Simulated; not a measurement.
## Field gradients of HgI2 from run to run

Cell of run 1: an entry of the Crystallography Open Database (COD), atoms as given.

```cif
data_HgI2
_symmetry_space_group_name_H-M 'Cmc2_1'
_symmetry_Int_Tables_number 36
_cell_length_a 4.7336
_cell_length_b 7.4083
_cell_length_c 13.9430
_cell_angle_alpha 90.000
_cell_angle_beta 90.000
_cell_angle_gamma 90.000
loop_
_atom_site_label
_atom_site_type_symbol
_atom_site_symmetry_multiplicity
_atom_site_Wyckoff_symbol
_atom_site_fract_x
_atom_site_fract_y
_atom_site_fract_z
Hg Hg 4 a 0.5000 0.8414 0.0039
I3 I 4 a 0.5000 0.5894 0.1368
I5 I 4 a 0.5000 0.0931 0.8711
```

One atom of each set is listed; the run and its k-mesh use a cell of 6 atoms with edges of 4.40, 4.40, 13.94 Å.

Relaxed positions (PBE, cell held):

Hg (0.5000, 0.8484, 0.0039)
I3 (0.5000, 0.5891, 0.1374)
I5 (0.5000, 0.1076, 0.8705)

All runs are DFT with the program (plane waves and PAW, scalar-relativistic unless spin–orbit coupling is named, Γ-centred meshes, Fermi–Dirac smearing where given) in this cell.

Run 1: PBE, atoms as given; 420 eV, 8×8×3 k-points, smearing 0.01 eV.
Run 2: r2SCAN, atoms as given; 500 eV, 8×8×3 k-points, smearing 0.01 eV.
Run 3: PBE, atoms relaxed; 420 eV, 8×8×3 k-points, smearing 0.01 eV.
Run 4: r2SCAN, at the relaxed atoms; 500 eV, 8×8×3 k-points, smearing 0.01 eV.
Run 5: r2SCAN, atoms relaxed; 500 eV, 8×8×3 k-points, smearing 0.01 eV.

Problem. What does each run give, and what moves the gradients most?

Solution. 

| run | Hg V_zz (η) | I3 V_zz (η) | I5 V_zz (η) |
| --- | --- | --- | --- |
| 1 | -45.3 (0.05) | 70.3 (0.10) | 72.0 (0.04) |
| 2 | -52.5 (0.04) | 68.6 (0.08) | 70.1 (0.03) |
| 3 | -40.8 (0.06) | 69.0 (0.11) | 71.4 (0.04) |
| 4 | -47.6 (0.05) | 67.5 (0.09) | 69.6 (0.03) |
| 5 | -49.5 (0.04) | 67.4 (0.08) | 69.6 (0.03) |

V_zz in 10²¹ V/m². Against run 1, the gradient tensors on these sites move by at most 7.22 in run 2 (Hg), 4.56 in run 3 (Hg), 3.16 in run 4 (I3), 4.38 in run 5 (Hg). Taken one at a time, the functional (r2SCAN with its higher cutoff) moves the tensors on these sites by up to 7.22 (largest principal value of the change, on Hg), the positions of the atoms (as given or relaxed) by 5.00 (Hg).

Leaving out spin–orbit coupling shifts gradients on Hg by a few per cent, and by more where contributions nearly cancel. With these PAW files V_zz is typically within 2 to 3 % of all-electron values, but misses above 10 % occur on I. In run 1 the atoms aren't at the calculated equilibrium (largest force 0.32 eV/Å).

Time and hardware: 5 timed runs behind this (inputs of 6 atoms) needed 66 s to 8.2 min of wall time each (median 2.7 min), on one thread of Arm Neoverse V2. Launch command: `dft run input.yaml --threads 1 --pin off --max-ram 3072MiB --backend cpu --events-out ev --progress --plain --runs-dir out`. The hosts were shared, and the program was a development build.
